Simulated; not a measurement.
Input and command of a calculation (plane waves; scalar-relativistic PAW potentials unless the input names others):

```yaml
crystal:
  lattice:
    - [2.4028173, -6.15175658, -0.038135835]
    - [2.7606873, 6.30259658, -0.029189085]
    - [-0.05531409, 0.00309825, 4.29479415]
  atoms:
    - { symbol: Ba, position: [0.8629767954, 0.1503923374, 0.2461220044] }
    - { symbol: Ba, position: [0.1419034662, 0.8494648711, 0.7642193174] }
    - { symbol: Si, position: [0.5392322502, 0.4254057769, 0.2600072622] }
    - { symbol: Si, position: [0.4558866499, 0.5747378529, 0.7296514161] }
basis:
  ecutwfc: 420
kpoints:
  mp_grid: { grid: [8, 8, 8] }
hamiltonian:
  xc: pbe
scf:
  occupations: { method: gaussian, width: 0.1 }
  max_iter: 60
output:
  forces: true
  eigenvalues: true
  stress: true
total_charge: 10
```

```bash
dft run input.yaml --threads 1 --pin off --max-ram 2560MiB --backend cpu --events-out ev --progress --plain --runs-dir out
```

Abridged log:
```
Basis set: ecut = 420 eV, 2691 PW (Γ), exchange–correlation on 90×96×60 points (8 copies of the dense FFT grid, shifted against one another)
Bands: 13, of which v1, the nominal top of the filled ones, is band 9 counted from 1 (8 counted from 0)
Symmetry: 1 space group operations
k-points: 260 of 512 (time reversal used)
SCF iter   1: F=—  HF=-13267.118020 eV  |F-HF|=—  |Δ(HF+E_count)|=         —  Δρ=1.58e-1  dr2=8.91e1  ethr=1.77e-3  ⟨swp⟩=12.9  Hψ=43549  notcnv=0
SCF iter   2: F=—  HF=-13216.137935 eV  |F-HF|=—  |Δ(HF+E_count)|=    5.10e1  Δρ=4.66e-2  dr2=9.19e0  ethr=1.77e-3  ⟨swp⟩=12.6  Hψ=36594  notcnv=0  defer=29
SCF iter   3: F=—  HF=-13217.628566 eV  |F-HF|=—  |Δ(HF+E_count)|=    1.49e0  Δρ=6.80e-2  dr2=2.15e1  ethr=1.77e-3  ⟨swp⟩=5.6  Hψ=13373  notcnv=0  recentre
SCF iter   4: F=—  HF=-13214.462617 eV  |F-HF|=—  |Δ(HF+E_count)|=    3.17e0  Δρ=3.00e-2  dr2=4.51e0  ethr=1.77e-3  ⟨swp⟩=6.0  Hψ=13488  notcnv=0  defer=5
SCF iter   5: F=—  HF=-13213.546557 eV  |F-HF|=—  |Δ(HF+E_count)|=   9.16e-1  Δρ=1.46e-2  dr2=9.31e-1  ethr=1.77e-3  ⟨swp⟩=3.0  Hψ=9599  notcnv=0
SCF iter   6: F=—  HF=-13213.486580 eV  |F-HF|=—  |Δ(HF+E_count)|=   6.00e-2  Δρ=8.52e-3  dr2=2.34e-1  ethr=1.77e-3  ⟨swp⟩=1.1  Hψ=5496  notcnv=0  defer=1
SCF iter   7: F=—  HF=-13213.466668 eV  |F-HF|=—  |Δ(HF+E_count)|=   1.99e-2  Δρ=8.44e-3  dr2=1.05e-1  ethr=1.30e-3  ⟨swp⟩=2.1  Hψ=3831  notcnv=0  defer=1
SCF iter   8: F=—  HF=-13213.452662 eV  |F-HF|=—  |Δ(HF+E_count)|=   1.40e-2  Δρ=2.23e-3  dr2=8.18e-3  ethr=5.85e-4  ⟨swp⟩=1.0  Hψ=5457  notcnv=0
SCF iter   9: F=—  HF=-13213.451785 eV  |F-HF|=—  |Δ(HF+E_count)|=   8.78e-4  Δρ=1.52e-3  dr2=6.06e-3  ethr=4.55e-5  ⟨swp⟩=1.0  Hψ=3380  notcnv=0
SCF iter  10: F=—  HF=-13213.451222 eV  |F-HF|=—  |Δ(HF+E_count)|=   5.62e-4  Δρ=9.26e-4  dr2=2.52e-3  ethr=3.37e-5  ⟨swp⟩=1.0  Hψ=3380  notcnv=0
SCF iter  11: F=—  HF=-13213.451087 eV  |F-HF|=—  |Δ(HF+E_count)|=   1.35e-4  Δρ=3.83e-4  dr2=3.76e-4  ethr=1.40e-5  ⟨swp⟩=1.0  Hψ=3381  notcnv=0
SCF iter  12: F=—  HF=-13213.451058 eV  |F-HF|=—  |Δ(HF+E_count)|=   2.95e-5  Δρ=4.82e-5  dr2=3.14e-6  ethr=2.09e-6  ⟨swp⟩=1.0  Hψ=3383  notcnv=0
SCF iter  13: F=—  HF=-13213.451064 eV  |F-HF|=—  |Δ(HF+E_count)|=   6.13e-6  Δρ=1.98e-5  dr2=1.05e-6  ethr=1.74e-8  ⟨swp⟩=2.0  Hψ=5296  notcnv=0
SCF iter  14: F=-13213.451064 eV  HF=-13213.451064 eV  |F-HF|=4.07e-8  |Δ(HF+E_count)|=   5.00e-8  Δρ=4.96e-6  dr2=6.15e-8  ethr=5.56e-10  ⟨swp⟩=7.7  Hψ=25778  notcnv=0
SCF 1 converged in 14 iterations: F = -13213.451064 eV  dr2 = 6.15e-8
SCF converged after 14 iterations
Free energy (F): -13213.451064 eV
Harris-Foulkes:  -13213.451064 eV  (|F-HF|=4.07e-8)
Internal energy: -13213.395193 eV  (E = F + TS)
E sigma→0 (E₀):  -13213.423129 eV
Entropy (-TS):   -0.055871 eV (-13.968 meV/atom)
Fermi energy:    -2.858167 eV
--- Forces (eV/Å), atoms counted from 1 ---
  atom   1  Ba    -0.31256046     3.07574683    -0.15368597
  atom   2  Ba     0.22741999    -2.89105141     0.07044516
  atom   3  Si    -0.23041615    -4.69232177    -0.21757230
  atom   4  Si     0.31556752     4.50745061     0.30087571
--- Stress (GPa, compression-positive) ---
       40.076931      -0.225690       0.908469
       -0.225690      37.754676       0.203764
        0.908470       0.203765      45.725009
  P = ⅓ Tr σ = 41.1855 GPa (411.855 kbar)
```

Find the fault.

The fault is a net charge on a solid that should be neutral, 10 electrons a cell too few, offset by a uniform background, so that energy and pressure hang on that convention (total_charge: not typed → 10, the first being the value of the sound run). Setting it back cures it. The run converged all the same, with a total energy on another zero, pressure 41.19 GPa (with the neutralising background of the charged cell), largest force 4.703 eV/Å, no gap on the mesh, so convergence alone doesn't show that an input is right. A reference run from the same start on usual settings converged with pressure -2.80 GPa, largest force 0.472 eV/Å, no gap on the mesh.

It took 54 s on 1 thread of Intel(R) Xeon(R) 6975P-C (Granite Rapids) (shared host), peak memory 0.75 GiB.